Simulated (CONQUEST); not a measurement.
Wanted: the native input for a CONQUEST 1.3 run.

- Task: single point
- Functional: PBE
- Potentials or basis: PseudoDojo NC PBE, SZP, grid cutoff 120 Ha
- k mesh: 13 × 13 × 9
- Occupations: fermi-dirac, width 0.05 eV
- Spin: no spin polarisation
- Solver: diagonalisation
- SCF tolerance: 1e-06

The system is C.

```xyz
4
Lattice="2.5221 0.0000 0.0000 0.0000 2.5221 0.0000 0.0000 0.0000 3.5667" Properties=species:S:1:pos:R:3 pbc="T T T"
C     0.0000    1.2610    0.8917
C     1.2610    0.0000    2.6751
C     0.0000    0.0000    1.7834
C     1.2610    1.2610    0.0000
```

This isn't the form of C at room conditions, which is graphite.

One way to write it, as run:

Conquest_input

```
IO.Title C
IO.Coordinates coords.dat
IO.FractionalAtomicCoords T
IO.Iprint 2
IO.Iprint_init 1
General.NumberOfSpecies 1
General.PseudopotentialType hamann
AtomMove.TypeOfRun static
AtomMove.FullStress T
Grid.GridCutoff 120
DM.SolutionMethod diagon
Diag.MPMesh T
Diag.GammaCentred T
Diag.MPMeshX 13
Diag.MPMeshY 13
Diag.MPMeshZ 9
Diag.kT 0.00183747
minE.SCTolerance 1e-6
SC.MaxIters 100
IO.AtomChargeOutput T
%block ChemicalSpeciesLabel
1 12.010 C
%endblock
```

coords.dat

```
    4.7660140857     0.0000000000     0.0000000000
    0.0000000000     4.7660140857     0.0000000000
    0.0000000000     0.0000000000     6.7401617577
4
  0.0000000000   0.5000000000   0.2500000000 1 T T T
  0.5000000000   0.0000000000   0.7500000000 1 T T T
  0.0000000000   0.0000000000   0.5000000000 1 T T T
  0.5000000000   0.5000000000   0.0000000000 1 T T T
```

Potentials or basis: PseudoDojo NC PBE, SZP, grid cutoff 120 Ha.

Run with:

```bash
$ Conquest
```

It gave:

- Pressure: 18.5 GPa
- Band gap on the k mesh: 4.55 eV

Caveat: the atomic basis is small; so large a pressure means that the cell lies far from this level's equilibrium, or that cutoff or potentials fall short; an odd mesh through Γ misses points on the zone boundary, where band edges often lie; the basis of atomic orbitals isn't converged, which shifts pressures, moduli and gaps; the run breaks the cell's symmetry a little.

It took 2.2 min on 1 thread of Intel(R) Xeon(R) Platinum 8259CL CPU @ 2.50GHz (Skylake/Cascade Lake), with other jobs on the host, peak memory 0.28 GiB.
